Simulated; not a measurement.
Coordination and ²H quadrupole coupling in Li₃H₄Rh

Cell: a computed structure from the Materials Project (it need not be an observed phase), taken as it stands.

```xyz
16
Lattice="1.8671 -4.4359 0.0000 1.8671 4.4359 0.0000 0.0000 0.0000 8.7666" Properties=species:S:1:pos:R:3 pbc="T T T"
Li    1.8671    2.9987    8.1492
Li    1.8671   -2.9987    0.6174
Li    1.8671    2.9987    5.0007
Li    1.8671   -2.9987    3.7659
Li    1.8671    0.1072    6.5750
Li    1.8671   -0.1072    2.1917
H     1.8671   -3.8608    5.4597
H     1.8671    3.8608    3.3069
H     1.8671   -3.8608    7.6903
H     1.8671    3.8608    1.0764
H     1.8671   -1.4820    7.7761
H     1.8671    1.4820    0.9906
H     1.8671   -1.4820    5.3739
H     1.8671    1.4820    3.3928
Rh    1.8671   -2.6327    6.5750
Rh    1.8671    2.6327    2.1917
```

Atom numbers follow the list; atoms alike are taken as one site, whose name carries the number of the first.

The numbers come from a DFT calculation (r2SCAN, plane waves and PAW, scalar-relativistic, 500 eV cutoff, Γ-centred 9×9×4 k-points, Fermi–Dirac smearing 0.05 eV).

Q(²H) = 2.858 mb.

(1) Order the H environments from the weakest to the strongest quadrupole coupling.
A. H11: 1 Rh at 1.66 Å, 3 Li at 1.90–1.99 Å; also 1 Li at 2.21 Å
B. H7: 1 Rh at 1.66 Å, 2 Li at 1.90–2.06 Å; also 2 Li at 2.22 Å

## Answers

(1) A (0.059 MHz, η = 0.28), B (0.074 MHz, η = 0.18).

At H11 and H7 V_zz points along its shortest bond, to Rh (within 1°) in each case. Like point charges on the first shell alone (each adding as 1/d³) would give the same order.

Without spin–orbit coupling (the program notes it for Rh) the gradients can shift by some per cent, and by up to a factor of two, as the program warns. With a gap of 0.7 eV on this mesh, small gradients can still move by 0.1 × 10²¹ V/m² or more as the k-mesh gets denser.

Timing: a run of the calculation behind this (16 atoms in its input) took 65 s on one thread of Arm Neoverse V2. The command was `dft run input.yaml --threads 1 --pin off --max-ram 2560MiB --backend cpu --events-out ev --progress --plain --runs-dir out`. The host was shared with other jobs. The program was a development build.
